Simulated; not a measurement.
FeSe2 (Pnnm): zone-centre phonons and dielectric response

Perturbation theory with PBEsol in a PAW code on the PBEsol cell, ground state and force constants on a 4×4×6 mesh. No spin polarisation and no zero-point or thermal motion.

Space group Pnnm (No. 58), orthorhombic; a = 4.722 Å, b = 5.689 Å, c = 3.546 Å in the conventional setting, 15.88 Å³ an atom. Fe has 6 Se at 2.33–2.34 Å; Se has 3 Fe at 2.33–2.34 Å and 1 Se at 2.56 Å.

```yaml
crystal:
  lattice:
    - [4.72177, 0.00000, 0.00000]
    - [0.00000, 5.68925, 0.00000]
    - [0.00000, 0.00000, 3.54629]
  atoms:
    - { symbol: Fe, position: [0.00000, 0.00000, 0.00000] }
    - { symbol: Fe, position: [0.50000, 0.50000, 0.50000] }
    - { symbol: Se, position: [0.21884, 0.36673, 0.00000] }
    - { symbol: Se, position: [0.78116, 0.63327, 0.00000] }
    - { symbol: Se, position: [0.71884, 0.13327, 0.50000] }
    - { symbol: Se, position: [0.28116, 0.86673, 0.50000] }
```

Optical modes without the longitudinal term:
```json
{"ω (cm⁻¹)": "150", "degeneracy": "1", "IR intensity, summed over the level ((D/Å)²/amu)": "0.00"}
{"ω (cm⁻¹)": "169", "degeneracy": "1", "IR intensity, summed over the level ((D/Å)²/amu)": "2.14"}
{"ω (cm⁻¹)": "193", "degeneracy": "1", "IR intensity, summed over the level ((D/Å)²/amu)": "0.00"}
{"ω (cm⁻¹)": "194", "degeneracy": "1", "IR intensity, summed over the level ((D/Å)²/amu)": "0.00"}
{"ω (cm⁻¹)": "195", "degeneracy": "1", "IR intensity, summed over the level ((D/Å)²/amu)": "0.00"}
{"ω (cm⁻¹)": "214", "degeneracy": "1", "IR intensity, summed over the level ((D/Å)²/amu)": "6.54"}
{"ω (cm⁻¹)": "230", "degeneracy": "1", "IR intensity, summed over the level ((D/Å)²/amu)": "0.00"}
{"ω (cm⁻¹)": "240", "degeneracy": "1", "IR intensity, summed over the level ((D/Å)²/amu)": "0.00"}
{"ω (cm⁻¹)": "264", "degeneracy": "1", "IR intensity, summed over the level ((D/Å)²/amu)": "8.82"}
{"ω (cm⁻¹)": "273", "degeneracy": "1", "IR intensity, summed over the level ((D/Å)²/amu)": "19.16"}
{"ω (cm⁻¹)": "283", "degeneracy": "1", "IR intensity, summed over the level ((D/Å)²/amu)": "0.00"}
{"ω (cm⁻¹)": "290", "degeneracy": "1", "IR intensity, summed over the level ((D/Å)²/amu)": "0.00"}
{"ω (cm⁻¹)": "306", "degeneracy": "1", "IR intensity, summed over the level ((D/Å)²/amu)": "16.73"}
{"ω (cm⁻¹)": "320", "degeneracy": "1", "IR intensity, summed over the level ((D/Å)²/amu)": "33.10"}
{"ω (cm⁻¹)": "325", "degeneracy": "1", "IR intensity, summed over the level ((D/Å)²/amu)": "22.78"}
```

All optical modes at Γ are real, from 150 to 325 cm⁻¹ without the longitudinal term; this says nothing of other wave vectors. With the long-range field the highest mode reaches 369 cm⁻¹. The program warns that the force constants, and all that is formed from them, aren't settled on this k mesh. Of the real levels 7 are infrared active, the strongest at 320 cm⁻¹.

The electronic dielectric tensor ε∞ is 27.57, 25.06 and 22.32 along x, y and z. With the ions relaxed, ε⁰ is 40.5, 36.8 and 27.1 along x, y and z. Born charges, averaged over directions: Fe -5.62, Se +2.81 e.

For comparison, on the r2SCAN cell the mean ε∞ is 18.09 with r2SCAN (ground state on 4×4×6; least gap 0.79 eV), 24.48 with PBE (ground state on 4×4×6; least gap 0.35 eV).

The runs are scalar-relativistic, without spin-orbit coupling.

Time and hardware: 8 timed runs behind this needed 11 s to 4.2 min of wall time each (median 42 s), on 2 threads of AMD EPYC 7R13 (Zen 3). Among them: PBE band structure (6 atoms), 11 s; r2SCAN single point (6 atoms), 17 s; PBE relaxation (6 atoms), 25 s; PBEsol relaxation (6 atoms), 29 s; r2SCAN relaxation (6 atoms), 54 s; PBEsol phonon run, 3.2 min. Launch command: `dft run input.yaml --threads 2 --pin off --max-ram 18432MiB --backend cpu --events-out ev --progress --plain --runs-dir out`. Each time covers all that its run computed. The hosts were shared, so the times are rough. The program was a development build.
